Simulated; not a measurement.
TlSn under changes of volume

One of the cells (28.582 Å³/atom); the others are scaled copies at fixed shape and fractional positions:

```
CELL_PARAMETERS angstrom
3.61473 0.00000 0.00000
0.00000 3.61473 0.00000
0.00000 0.00000 4.37500
ATOMIC_POSITIONS crystal
Tl 0.00000 0.00000 0.00000
Sn 0.50000 0.50000 0.50000
```

| Quantity | Value |
| --- | --- |
| Program | unnamed code |
| Functional | PBE |
| Potentials or basis | all-electron LAPW, scalar-relativistic |
| Cutoff | 180 eV (chosen from the basis error) |
| Basis error allowed | 0.0005 eV/atom |
| k mesh | 7 × 7 × 6 |
| Occupations | fermi-dirac, width 0.05 eV |
| Spin | no spin polarisation |

| volume (Å³/atom) | energy over the lowest point (meV/atom) | pressure (GPa) |
| --- | --- | --- |
| 26.868 | 30.85 | 4.2 |
| 27.439 | 17.95 | 3.1 |
| 28.011 | ? | ? |
| 28.582 | 3.10 | 1.2 |
| 29.154 | 0.26 | 0.4 |
| 29.726 | 0.00 | -0.2 |
| 30.297 | 1.99 | -0.8 |

Question: What does the run at 28.011 Å³/atom give?

Answer: Energy over the lowest point 8.85 meV/atom; pressure 2.1 GPa.

Worked out: A Birch-Murnaghan fit of order 3 (a polynomial in V^(-2/3)) to the other rows has its minimum at 29.50 Å³/atom with B0 = V·E''(V) = 34 GPa and B' = 5.8 at fixed shape and positions, which overstates the stiffness. It gives 8.85 meV/atom at 28.011 Å³/atom, against the run's 8.85, and -dE/dV = 2.1 GPa, against 2.1.

Energies are extrapolated to zero smearing.

Timing: 7 timed runs behind this (PBE single point; inputs of 2 atoms) took 15 to 17 s of wall time each (median 16 s), on one thread of Arm Neoverse V1. Launch command: `dft run input.yaml --threads 1 --pin off --max-ram 3072MiB --backend cpu --events-out ev --progress --plain --runs-dir out`. The hosts were shared with other jobs. The program was a development build.
